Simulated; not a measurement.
Harmonic thermodynamics of SnS$_{2}$

All numbers below come from DFT PBE, scalar-relativistic, plane waves, PAW. Cutoff 420 eV, 12×12×2 k-points (Γ-centred), fixed occupations. No spin polarisation. Phonons by linear response, acoustic sum rule imposed.

The cell, relaxed at this level:
```cif
data_structure
_symmetry_space_group_name_H-M 'P6_3mc'
_symmetry_Int_Tables_number 186
_cell_length_a 3.7025
_cell_length_b 3.7025
_cell_length_c 13.9713
_cell_angle_alpha 90.000
_cell_angle_beta 90.000
_cell_angle_gamma 120.000
_cell_volume 165.87
loop_
_atom_site_label
_atom_site_type_symbol
_atom_site_symmetry_multiplicity
_atom_site_Wyckoff_symbol
_atom_site_fract_x
_atom_site_fract_y
_atom_site_fract_z
_atom_site_occupancy
Sn1 Sn 2 b 0.33333 0.66667 0.62500 1
S1 S 2 b 0.66667 0.33333 0.73079 1
S2 S 2 a 0.00000 0.00000 0.01921 1
```

It was relaxed at this level from a Materials Project cell. Spin–orbit coupling is left out, which matters for heavy elements. The q mesh is coarse, so values between its points are rough. Modes under 40 cm⁻¹ are poorly fixed. No dispersion correction is applied, so modes and constants that involve weak contacts between layers, chains or molecules come out too soft.

Force constants from linear response on a 2×2×1 q mesh, interpolated to a fine mesh.

Phonon density of states, in bins of 5 cm⁻¹:
| bin centre (cm⁻¹) | share of modes (%) |
| --- | --- |
| 2.5 | 0.0 |
| 7.5 | 0.1 |
| 12.5 | 0.2 |
| 17.5 | 0.3 |
| 22.5 | 0.4 |
| 27.5 | 0.5 |
| 32.5 | 0.9 |
| 37.5 | 1.2 |
| 42.5 | 1.6 |
| 47.5 | 2.5 |
| 52.5 | 2.0 |
| 57.5 | 1.6 |
| 62.5 | 1.5 |
| 67.5 | 1.4 |
| 72.5 | 0.6 |
| 77.5 | 0.7 |
| 82.5 | 0.8 |
| 87.5 | 1.0 |
| 92.5 | 1.4 |
| 97.5 | 1.1 |
| 102.5 | 0.9 |
| 107.5 | 0.9 |
| 112.5 | 0.8 |
| 117.5 | 0.8 |
| 122.5 | 0.8 |
| 127.5 | 0.8 |
| 132.5 | 0.8 |
| 137.5 | 0.8 |
| 142.5 | 0.8 |
| 147.5 | 1.5 |
| 152.5 | 2.2 |
| 157.5 | 1.7 |
| 162.5 | 0.7 |
| 167.5 | 0.0 |
| 172.5 | 0.8 |
| 177.5 | 2.5 |
| 182.5 | 2.3 |
| 187.5 | 2.2 |
| 192.5 | 1.7 |
| 197.5 | 1.8 |
| 202.5 | 1.7 |
| 207.5 | 1.8 |
| 212.5 | 2.1 |
| 217.5 | 3.8 |
| 222.5 | 2.2 |
| 227.5 | 1.0 |
| 232.5 | 0.4 |
| 237.5 | 0.7 |
| 242.5 | 1.5 |
| 247.5 | 2.3 |
| 252.5 | 3.8 |
| 257.5 | 3.2 |
| 262.5 | 3.3 |
| 267.5 | 1.5 |
| 272.5 | 1.2 |
| 277.5 | 1.4 |
| 282.5 | 5.2 |
| 287.5 | 8.5 |
| 292.5 | 3.9 |
| 297.5 | 2.2 |
| 302.5 | 1.2 |
| 307.5 | 0.7 |
| 312.5 | 0.5 |
| 317.5 | 0.4 |
| 322.5 | 0.3 |
| 327.5 | 0.3 |
| 332.5 | 0.2 |
| 337.5 | 0.2 |
| 342.5 | 0.1 |

**Question.** How much zero-point energy does an atom carry?

**Answer.** 36.5 meV.

**Question.** How large are the vibrational entropy and heat capacity at 300 K?

**Answer.** S = 3.78 k_B and C_V = 2.75 k_B per atom, 92 % of the Dulong–Petit value.

**Question.** Tabulate them against temperature.

**Answer.**
```csv
T (K),F_vib (meV/atom),S (k_B/atom),C_V (k_B/atom)
100,32.1,1.26,1.62
200,14.7,2.71,2.49
300,-13.5,3.78,2.75
400,-49.7,4.59,2.86
500,-92.1,5.23,2.91
600,-139.6,5.77,2.93
700,-191.3,6.22,2.95
800,-246.6,6.61,2.96
900,-305.1,6.96,2.97
1000,-366.5,7.28,2.98
```

Timing: the PBE phonon run behind this took 14 min (wall time) on one thread of Intel Xeon at 2.7 GHz, with a peak memory of 2.1 GiB. Command: `dft run input.yaml --threads 1 --pin off --max-ram 2560MiB --backend cpu --events-out ev --progress --plain --runs-dir out`. The host was shared with other jobs. The program was a development build.
